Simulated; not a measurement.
**SnP: energy and pressure over a range of volumes**

An exercise on one series of results from a longer session: the logs are not shown, and one member is left open.

Program: an electronic-structure code. Level of theory: DFT r²SCAN, scalar-relativistic. These are calculated values, not measurements.

## The system as given

It takes space group I4mm (No. 107, tetragonal). Conventional cell: a = 3.841 Å, b = 3.841 Å, c = 6.070 Å, α = 90.00°, β = 90.00°, γ = 90.00°. Around Sn (site symmetry 4mm) lie 5 P at 2.61 to 2.75 Å. Around P (site symmetry 4mm) lie 5 Sn at 2.61 to 2.75 Å.

As a file:

```cif
data_structure
_symmetry_space_group_name_H-M 'I4mm'
_symmetry_Int_Tables_number 107
_cell_length_a 3.8407
_cell_length_b 3.8407
_cell_length_c 6.0701
_cell_angle_alpha 90.000
_cell_angle_beta 90.000
_cell_angle_gamma 90.000
_cell_volume 89.54
loop_
_atom_site_label
_atom_site_type_symbol
_atom_site_symmetry_multiplicity
_atom_site_Wyckoff_symbol
_atom_site_fract_x
_atom_site_fract_y
_atom_site_fract_z
_atom_site_occupancy
Sn1 Sn 2 a 0.00000 0.00000 0.00061 1
P1 P 2 a 0.50000 0.50000 0.07139 1
```

The file gives the conventional cell by its symmetry; the runs use the cell typed in the input.

Structure from a Materials Project entry, not relaxed further.

Atoms are numbered in the order of the input: Sn1, P2.

Set-up of the first run:

Contents of input.yaml:

```yaml
crystal:
  lattice:
    - [-1.8877878179, 1.8877878179, 2.9835897933]
    - [1.8877878179, -1.8877878179, 2.9835897933]
    - [1.8877878179, 1.8877878179, -2.9835897933]
  atoms:
    - { symbol: Sn, position: [0.0006089, 0.0006089, 0.0] }
    - { symbol: P, position: [0.5713921, 0.5713921, 0.0] }
kpoints:
  mp_grid: { grid: [12, 12, 12] }
scf:
  occupations: { method: fermi_dirac, width: 0.08 }
hamiltonian:
  xc: r2scan
  pseudopotentials: { kind: all_electron, lapw: { basis_error: 0.0005 } }
output:
  forces: true
  stress: true
  eigenvalues: true
```

Among the steps run: Volume × 0.95, LAPW; Volume × 0.95, PAW; Volume × 0.95, crystal datasets; Volume × 0.975, LAPW; Volume × 0.975, PAW; Volume × 1.025, LAPW; Volume × 1.025, PAW; Volume × 1.05, LAPW; Volume × 1.05, PAW; Volume × 1.05, crystal datasets.

One of the session's tables, all rows but one given; the rest of the session is left out.

It belongs to the step «The equation of state». 

| method | volume (Å³/atom) | largest force (eV/Å) |
| --- | --- | --- |
| LAPW | 21.265 | 0.167 |
| LAPW | 21.825 | 0.089 |
| LAPW | 22.385 | 0.016 |
| LAPW | 22.944 | 0.051 |
| LAPW | 23.504 | 0.114 |
| PAW | 21.265 | 0.168 |
| PAW | 21.825 | ? |
| PAW | 22.385 | 0.017 |
| PAW | 22.944 | 0.051 |
| PAW | 23.504 | 0.113 |
| crystal datasets | 21.265 | 0.167 |
| crystal datasets | 22.385 | 0.017 |
| crystal datasets | 23.504 | 0.114 |

Estimate the missing values for PAW, 21.825.

**Answer.** largest force (eV/Å): 0.090. In the column «largest force (eV/Å)» it lies between LAPW, 21.825 (0.089) and PAW, 23.504 (0.113).

Limits of these values: Warnings in the runs' records: gradients without spin orbit, crystal datasets made.

Time and hardware: 13 timed runs behind this (inputs of 2 atoms) took 17 to 61 s of wall time each (median 40 s), on one thread (processor not recorded). The program was a development build.
